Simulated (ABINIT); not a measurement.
Here is an ABINIT 10.8.3 (patched build) calculation.

Contents of run.abi:

```
pp_dirpath "./"
pseudos "Pt.GGA_PBE-JTH.xml, Sn.GGA_PBE-JTH.xml"

structure "poscar:POSCAR"
natom 4

ecut 22.0
pawecutdg 44.0
pawxcdev 0

kptopt 1
ngkpt 8 8 5
nshiftk 1
shiftk 0.0 0.0 0.0

ixc 11

nband 29
occopt 3
tsmear 0.05 eV

nstep 100
tolvrs 1.0e-9

iomode 3
prtwf 0
prteig 0
prtebands 0
enunit 2
prtden 1
prtvha 1
prtvclmb 1
prtpot 1
```

File POSCAR:

```
SnPt
1.0
    4.1014000000      0.0000000000      0.0000000000
   -2.0507000000      3.5519165911      0.0000000000
    0.0000000000      0.0000000000      5.4405000000
Pt Sn
2 2
Direct
    0.0000000000      0.0000000000      0.5000000000  Pt
    0.0000000000      0.0000000000      0.0000000000  Pt
    0.6666666667      0.3333333333      0.7500000000  Sn
    0.3333333333      0.6666666667      0.2500000000  Sn
```

Potentials or basis: JTH PAW PBE v2.0.

Command:

```bash
$ abinit run.abi > log 2>&1
```

(1) What does it give for the band gap on the k mesh?

(2) Predict the pressure.

Results:

(1) none (metal or under the smearing width).

(2) 7.5 GPa.

Timing: a run of the PBE single point behind this (4 atoms in its input) took 2.2 min of wall time on one thread of Arm Neoverse V2. The host was shared, so the time is rough.
